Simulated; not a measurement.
# CrN under changes of volume

One of the cells (10.646 Å³/atom); the others are scaled copies at fixed shape and fractional positions:

```
Cr N
1.0
     0.00000    2.19986    2.19986
     2.19986    0.00000    2.19986
     2.19986    2.19986    0.00000
Cr N
1 1
Direct
  0.75000 0.75000 0.75000
  0.00000 0.00000 0.00000
```

The cell comes from a database or a generator and needn't be the stable form of this composition.

```yaml
Program: an electronic-structure code
Functional: r2SCAN
Potentials_or_basis: built-in PAW
Cutoff: "500 eV (not typed: the program's choice for these potentials)"
k_mesh: 10 × 10 × 10
Occupations: fermi-dirac, width 0.05 eV
Spin: collinear spin, ferromagnetic start
Starting_moments: "[3.0, 0.0] μB"
```

```tsv
volume (Å³/atom)	energy over the lowest point (meV/atom)	pressure (GPa)	moment (μB per cell)
10.007	23.62	14.0	2.05
10.220	8.86	8.2	2.07
10.433	?	?	?
10.646	0.00	-1.3	2.14
10.859	4.42	-5.4	2.17
11.072	14.10	-9.0	2.20
11.285	28.23	-12.3	2.24
```

Problem. What does the run at 10.433 Å³/atom give?

Solution. Energy over the lowest point 1.29 meV/atom; pressure 3.2 GPa; moment 2.10 μB per cell.

Worked out: A Birch-Murnaghan fit of order 3 (a polynomial in V^(-2/3)) to the other rows has its minimum at 10.58 Å³/atom with B0 = V·E''(V) = 221 GPa and B' = 4.5. It gives 1.23 meV/atom at 10.433 Å³/atom, against the run's 1.29, and -dE/dV = 3.2 GPa, against 3.2. A straight line through the other rows of the moment, of slope 0.15 μB per Å³/atom, gives 2.11 μB, against the run's 2.10.

Energies are extrapolated to zero smearing.

Caveats: the magnetic or orbital state may not be the lowest; a cell with one magnetic atom can't hold antiferromagnetic order, which such compounds often take; the PAW data sets come from PBE, with cores solved anew for the run's functional, which leaves a small shift of forces and pressure.

Time and hardware: 7 timed runs behind this (r2SCAN single point; inputs of 2 atoms) needed 6.3 to 7.7 s of wall time each (median 6.7 s), on 2 threads of Arm Neoverse V1. Launch command: `dft run input.yaml --threads 2 --pin off --max-ram 5632MiB --backend cpu --events-out ev --progress --plain --runs-dir out`. The hosts were shared with other jobs. The program was a development build.
